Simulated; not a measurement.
## NbIr3: do energies and stresses tell the same story?

The calculation used DFT PBE, scalar-relativistic, plane waves, PAW.

Plane waves to 420 eV, a k mesh through Γ of 12×12×12 on the computed 4-atom cell and Gaussian smearing (0.10 eV); no spin polarisation.

Relaxed cell: Pm-3m, a = 3.922 Å, b = 3.922 Å, c = 3.922 Å, α = 90.00°, β = 90.00°, γ = 90.00°, 4 atoms in the primitive cell. Whether it is the stable form of this composition wasn't checked.

Energies at zero smearing and pressures from the stress tensor, at volumes with shape and atoms relaxed:
```json
{"V (Å³/atom)": "13.268", "E − E(first) (meV/atom)": "0.00", "P (GPa)": "54.39"}
{"V (Å³/atom)": "13.720", "E − E(first) (meV/atom)": "-128.34", "P (GPa)": "37.06"}
{"V (Å³/atom)": "14.173", "E − E(first) (meV/atom)": "-211.77", "P (GPa)": "22.49"}
{"V (Å³/atom)": "14.625", "E − E(first) (meV/atom)": "-257.46", "P (GPa)": "10.25"}
{"V (Å³/atom)": "15.077", "E − E(first) (meV/atom)": "-271.40", "P (GPa)": "-0.05"}
{"V (Å³/atom)": "15.530", "E − E(first) (meV/atom)": "-258.67", "P (GPa)": "-8.69"}
{"V (Å³/atom)": "15.982", "E − E(first) (meV/atom)": "-223.56", "P (GPa)": "-15.94"}
{"V (Å³/atom)": "16.585", "E − E(first) (meV/atom)": "-148.15", "P (GPa)": "-23.79"}
```

Question: Check P = −dE/dV between neighbouring volumes, and get the bulk modulus from the pressures alone.

Answer: With 1 eV/Å³ = 160.2 GPa:
```tsv
middle V (Å³/atom)	−ΔE/ΔV (GPa)	mean P (GPa)
13.494	45.459	45.726
13.946	29.554	29.778
14.399	16.182	16.370
14.851	4.938	5.099
15.303	-4.507	-4.371
15.756	-12.435	-12.317
16.283	-20.034	-19.865
```

The two differ by 0.27 GPa at most. The mean of two end pressures misses the average over a step by about ΔV² P″/12, up to 0.25 GPa here; with that taken off 0.02 GPa remains. Around V = 15.077 Å³/atom, the two neighbours give B = −V ΔP/ΔV = 15.077 × 18.94 / 0.905 = 315.7 GPa, against B0 = 313.8 GPa from the Birch–Murnaghan fit of the energies.

Spin–orbit coupling is left out, which can shift energies with elements as heavy as these.

Wall time of the runs with 4 atoms in the input, where recorded: PBE single point (8 runs), 14 s to 2.1 min each; PBE cell relaxation, 1.8 min. They ran on one thread of Intel Xeon at 2.5 GHz (Skylake/Cascade Lake). Launch command: `dft run input.yaml --threads 1 --pin off --max-ram 2560MiB --backend cpu --events-out ev --progress --plain --runs-dir out`. This isn't a like-for-like benchmark. The hosts were shared, so the times are rough. The program was a development build.
